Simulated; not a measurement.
## One structure type, 3 elements: CdS, CdSe, CdTe

Computed with an electronic-structure code: DFT, PBE, plane waves and PAW, scalar-relativistic, 420 eV cutoff. The cells come from the COD and the Materials Project (computed, not necessarily observed phases), with the atoms as given or relaxed (PBE, cell held). Calculated pressures reach 2 GPa in size in them. Spin–orbit coupling is left out. All compounds take space group P6_3mc with the same Wyckoff sites and nearly the same cell shape, and differ in the element M (S, Se, Te). Sites are named by their Wyckoff letter. V_zz in 10²¹ V/m².

| M | compound | source | cell edges (Å) | first shell of Cd on b | Cd on b: V_zz (η) | M on b: V_zz (η) |
| --- | --- | --- | --- | --- | --- | --- |
| S | CdS | COD, relaxed | 4.150, 6.737 | 4 S at 2.54 Å | 0.29 (0.00) | -0.071 (0.00) |
| Se | CdSe | MP | 4.346, 7.090 | 4 Se at 2.66–2.67 Å | 0.29 (0.00) | 0.35 (0.00) |
| Te | CdTe | MP | 4.633, 7.602 | 4 Te at 2.84–2.85 Å | ? | ? |

Question: Estimate the values withheld for CdTe.

Answer: Cd on b: 0.083 (0.00); Te on b: 0.90 (0.00).

In CdSe, CdTe small gradients can still move by 0.1 or more with the k-mesh.

Cost: 3 timed runs behind this (inputs of 4 atoms) took 9.5 to 20 s of wall time each, on one thread of Arm Neoverse V1 or Arm Neoverse V2 (where recorded). Launch command of the longest: `dft run input.yaml --threads 1 --pin off --max-ram 3072MiB --backend cpu --events-out ev --progress --plain --runs-dir out`. Some hosts were shared, and the program was a development build.
